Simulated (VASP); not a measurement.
**YbB6 in VASP: the effect of functional**

YbB6:

```
Yb B
1.0
     4.14440    0.00000    0.00000
     0.00000    4.14440    0.00000
     0.00000    0.00000    4.14440
Yb B
1 6
Cartesian
  0.0000 0.0000 0.0000
  2.0722 2.0722 3.2865
  2.0722 2.0722 0.8579
  2.0722 3.2865 2.0722
  3.2865 2.0722 2.0722
  2.0722 0.8579 2.0722
  0.8579 2.0722 2.0722
```

Alike in all runs:

```yaml
Program: VASP 6.6.1
Task: band structure
Potentials_or_basis: VASP PAW PBE potentials, release 64 (Yb, B)
Cutoff: 520 eV
k_mesh: 5 × 5 × 5
Occupations: fermi-dirac, width 0.05 eV
Spin: collinear spin, ferromagnetic start
Starting_moments: "[1.0, 0.0, 0.0, 0.0, 0.0, 0.0, 0.0] μB"
```

**Question.** One run gave: pressure -3.1 GPa; moment 0.07 μB; largest force 1.68 eV/Å. Which functional did it use?
A. revPBE
B. AM05
C. r2SCAN
D. RPBE
E. PBEsol

**Answer.** E.

| functional | pressure (GPa) | moment (μB) | largest force (eV/Å) |
| --- | --- | --- | --- |
| PBEsol | -3.1 | 0.07 | 1.68 |
| RPBE | 3.4 | 0.00 | 1.77 |
| revPBE | 2.3 | 0.00 | 1.75 |
| AM05 | -2.7 | 0.00 | 1.66 |
| r2SCAN | -1.8 | 0.08 | 1.66 |

Caveats: the PAW data sets were made with another functional, which shifts forces and pressure a little.

Runs at the PBE level aren't shown here.

Wall-clock times with 7 atoms in the input: revPBE band structure, 5.1 min; AM05 band structure, 5.1 min; PBEsol band structure, 5.4 min; RPBE band structure, 5.9 min; r2SCAN band structure, 13 min. They ran on one MPI rank of AMD EPYC 9R45 (Zen 5). The times give a sense of scale, and aren't a controlled comparison. The hosts were shared with other jobs, which can slow a run.
